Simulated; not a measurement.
**NaBF₄ — quadrupolar parameters**

The cell is an entry of the Crystallography Open Database (COD) whose atoms were relaxed with PBE, the cell held.

Space group Cmcm (No. 63); a = 6.8368, b = 6.2619, c = 6.7916 Å.

| site | Wyckoff | site symmetry | x | y | z |
| --- | --- | --- | --- | --- | --- |
| Na | 4c | m2m | 0.5000 | 0.1523 | 0.2500 |
| B | 4c | m2m | 0.5000 | 0.6559 | 0.2500 |
| F5 | 8f | m.. | 0.5000 | 0.7892 | 0.0821 |
| F9 | 8g | ..m | 0.1675 | 0.0248 | 0.2500 |

One atom of each set is listed; the run and its k-mesh use a cell of 12 atoms with edges of 4.64, 4.64, 6.79 Å.

The numbers come from a DFT calculation (PBE, plane waves and PAW, scalar-relativistic, 420 eV cutoff, Γ-centred 5×5×3 k-points, Fermi–Dirac smearing 0.02 eV).

Conventions: |V_zz| ≥ |V_yy| ≥ |V_xx|, η = (V_xx − V_yy)/V_zz, C_Q = eQV_zz/h.

23Na: I = 3/2, Q = 104.0 mb; ¹¹B: I = 3/2, Q = 40.59 mb. Quadrupole moments are those of Pyykkö's year-2017 table.

Question: What field gradients does the calculation give at each kind of site?

Answer: 

| site | atoms | first shell | V_zz (10²¹ V/m²) | η | C_Q (MHz) |
| --- | --- | --- | --- | --- | --- |
| Na | 2 | 8 F at 2.29–2.60 Å | -0.51 | 0.32 | -1.29 |
| B | 2 | 4 F at 1.41 Å | -0.063 | 0.85 | -0.062 |
| F5 | 4 | 1 B at 1.41 Å, 2 Na at 2.29–2.54 Å | 14.92 | 0.10 | – |
| F9 | 4 | 1 B at 1.41 Å; also 2 Na at 2.41–2.60 Å | 14.34 | 0.18 | – |

At F5 V_zz points along its shortest bond, to B (within 1°). At F9 V_zz points along its bond to B (within 1°).

F has no stable isotope with a ground-state quadrupole moment in the table, so no C_Q is given.

The run behind this (12 atoms in its input) took 27 s on one thread of Arm Neoverse V1. The command was `dft run input.yaml --threads 1 --pin off --max-ram 2560MiB --backend cpu --events-out ev --progress --plain --runs-dir out`. The host was shared, so the time is rough. The program was a development build.
